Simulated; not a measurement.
YbSn3:

```
CELL_PARAMETERS angstrom
4.86100 0.00000 0.00000
0.00000 4.86100 0.00000
0.00000 0.00000 4.86100
ATOMIC_POSITIONS crystal
Yb 0.00000 0.00000 0.00000
Sn 0.50000 0.50000 0.00000
Sn 0.50000 0.00000 0.50000
Sn 0.00000 0.50000 0.50000
```

Base run:

```yaml
Program: an electronic-structure code
Functional: LDA
Potentials_or_basis: all-electron LAPW, scalar-relativistic
Cutoff: 177 eV (chosen from the basis error)
Basis_error_allowed: 0.002 eV/atom
k_mesh: 6 × 6 × 6
Occupations: fermi-dirac, width 0.05 eV
Spin: collinear spin, ferromagnetic start
Starting_moments: "[1.0, 0.0, 0.0, 0.0] μB"
```

Its results: pressure -7.3 GPa; net moment 0.00 μB per cell.

Question: The run is repeated on the same cell with these changes: functional from LDA to r2SCAN. What comes out?

Answer: Pressure -4.8 GPa; net moment 0.00 μB per cell.

Caveats: an open f shell can end in a state above the lowest; the starting moments weren't kept.

Wall times with 4 atoms in the input: LDA band structure, 61 s; r2SCAN band structure, 89 s. They ran on 4 threads of Arm Neoverse V1. Each time covers all that its run computed. The hosts were shared, and the program was a development build.
